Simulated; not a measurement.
SnAs: what changed settings do

All trials start from this input:

```yaml
crystal:
  lattice:
    - [0.0, 2.8405, 2.8405]
    - [2.8405, 0.0, 2.8405]
    - [2.8405, 2.8405, 0.0]
  atoms:
    - { symbol: Sn, position: [0.0, 0.0, 0.0] }
    - { symbol: As, position: [0.5, 0.5, 0.5] }
basis:
  ecutwfc: 420
kpoints:
  mp_grid: { grid: [4, 4, 4] }
hamiltonian:
  xc: pbe
scf:
  occupations: { method: gaussian, width: 0.1 }
output:
  forces: true
  stress: true
  eigenvalues: true
```

Command:

```bash
dft run input.yaml --threads 1 --pin off --max-ram 1331MiB --backend cpu --events-out ev --progress --plain --runs-dir out
```

The run converges in 6 SCF iterations on 8 irreducible k-points: pressure 4.31 GPa, no gap.

Settings here are deliberately varied, not converged. Each trial's input is given as a difference from the reference's; energies are extrapolated to zero smearing where there is one, and pressure is positive in compression.

Trial 1:

```diff
 basis:
-  ecutwfc: 420
+  ecutwfc: 310
 hamiltonian:
-  xc: pbe
+  xc: b3lyp
```

The run converges in 19 SCF iterations on 8 irreducible k-points: pressure 6.56 GPa, no gap. It warns that the cutoff lies under the recommended one, 420 eV for these potentials; that the count of filled bands differs between k-points; that the threshold of exact exchange is loose for the stress; that the SCF threshold is loose for the stress.

Trial 2 (strained):

```diff
 crystal:
   lattice:
-    - [0.0, 2.8405, 2.8405]
-    - [2.8405, 0.0, 2.8405]
-    - [2.8405, 2.8405, 0.0]
+    - [-0.0373177985, 2.8873404705, 2.8218415695]
+    - [2.8556229187, -0.0086701143, 2.7931938853]
+    - [2.8599596485, 2.8630295161, -0.013006844]
 kpoints:
-  mp_grid: { grid: [4, 4, 4] }
+  mp_grid: { grid: [5, 2, 2], shift: [0.25, 0.25, 0.25] }
```

The run converges in 8 SCF iterations on 20 irreducible k-points: energy 108 meV per atom above the reference, pressure 4.38 GPa, no gap.

Trial 3 (strained):

```diff
 crystal:
   lattice:
-    - [0.0, 2.8405, 2.8405]
-    - [2.8405, 0.0, 2.8405]
-    - [2.8405, 2.8405, 0.0]
+    - [-0.0631188215, 2.8945339251, 2.8194648755]
+    - [2.8279027137, -0.0381208356, 2.7944668895]
+    - [2.7866648794, 2.8282981048, 0.0031169987]
```

The run converges in 7 SCF iterations on 36 irreducible k-points: energy 7.25 meV per atom above the reference, pressure 4.35 GPa, no gap.

Trial 4:

```diff
 basis:
-  ecutwfc: 420
+  ecutwfc: "24 Ha"
 scf:
+  mixing: { algorithm: broyden, beta: 0.11 }
+  initial_density: { chi_scale: 0, normalization: atom }
+  max_iter: 86
```

The run converges in 11 SCF iterations on 8 irreducible k-points: energy 1.06 meV per atom below the reference, pressure 4.29 GPa, no gap.

Trial 5 (atoms moved):

```diff
 crystal:
   atoms:
-    - { symbol: Sn, position: [0.0, 0.0, 0.0] }
-    - { symbol: As, position: [0.5, 0.5, 0.5] }
+    - { symbol: Sn, position: [0.0578084409, 0.0492397335, -0.0422474644] }
+    - { symbol: As, position: [0.4773798322, 0.5277501796, 0.5190321975] }
 basis:
-  ecutwfc: 420
+  ecutwfc: "32 Ry"
 scf:
+  convergence: { dr2_threshold: "1e-7 eV" }
```

The run converges in 7 SCF iterations on 36 irreducible k-points: energy 69.2 meV per atom above the reference, pressure 6.98 GPa, largest force 1.190 eV/Å, no gap. It warns that the SCF threshold is loose for the stress.

Trial 6 (one atom moved):

```diff
 crystal:
   atoms:
-    - { symbol: Sn, position: [0.0, 0.0, 0.0] }
+    - { symbol: Sn, position: [0.0352050695, 0.0352050695, -0.0352050695] }
 basis:
-  ecutwfc: 420
+  ecutwfc: "8 Ha"
+  ecutrho_ratio: 10
 kpoints:
-  mp_grid: { grid: [4, 4, 4] }
+  mp_grid: { kspacing: 0.81 }
 hamiltonian:
-  xc: pbe
+  xc: r2scan
 scf:
+  algorithm: direct_min
+  max_iter: 77
+relax:
+  adjacent_minimum: "off"
+  f_tol: 0.003
+  max_steps: 5
```

The relaxation ends after 5 steps and 23 SCF iterations, 14.9 meV per atom in free energy under its start, at 22.92 Å³/atom: pressure -0.03 GPa (unreliable at so low a cutoff), no gap. It warns that the cutoff lies under the recommended one, 500 eV for these potentials; that the SCF threshold is loose for the stress.

Trial 7:

```diff
 crystal:
   atoms:
-    - { symbol: Sn, position: [0.0, 0.0, 0.0] }
+    - { symbol: Sn, position: [0.0, 0.0, 0.0], spin: 3.0 }
 basis:
-  ecutwfc: 420
+  ecutwfc: 17.0
 hamiltonian:
+  dispersion: d3bjatm
 scf:
-  occupations: { method: gaussian, width: 0.1 }
+  occupations: { method: methfessel_paxton, width: 0.04 }
+  lower_state_search: "off"
+  max_iter: 80
 output:
+  populations: true
+magnetization:
+  spin_polarized: true
```

The program refuses the input:

```text
Error: inconsistent input (basis.ecutwfc, kpoints): the smallest per-k basis holds n_pw = 6 plane waves (k-point 3, counted from 0 among those solved) but the deck needs at least 16 band(s) per channel, and no run solves more bands than the smallest per-k basis has plane waves …
```

Next try, with these keys changed back:

```diff
 basis:
-  ecutwfc: 17.0
+  ecutwfc: 420
```

The run converges in 16 SCF iterations on 8 irreducible k-points: pressure 1.60 GPa, no gap, cell moment 0.07 μB. It warns that the starting moments were lost; that the state wasn't tested for a lower one.

Trial 8:

```diff
 basis:
-  ecutwfc: 420
+  ecutwfc: 360
 kpoints:
+  band_path: { path: [VBM, CBM], npoints: 5 }
 scf:
-  occupations: { method: gaussian, width: 0.1 }
+  occupations: { method: fermi_dirac, width: "1000 K" }
```

The run converges in 6 SCF iterations on 8 irreducible k-points: energy 1.03 meV per atom above the reference, pressure 4.37 GPa, no gap. It warns that the cutoff lies under the recommended one, 420 eV for these potentials.

Wall-clock times with 2 atoms in the input, where recorded: PBE single point (6 runs), 1.9 to 9.5 s each; PBE+D3(BJ)+ATM single point, 5.6 s; B3LYP single point, 29 s; r2SCAN relaxation, 33 s. They ran on one thread (processor not recorded). Each time covers all that its run computed. The program was a development build.
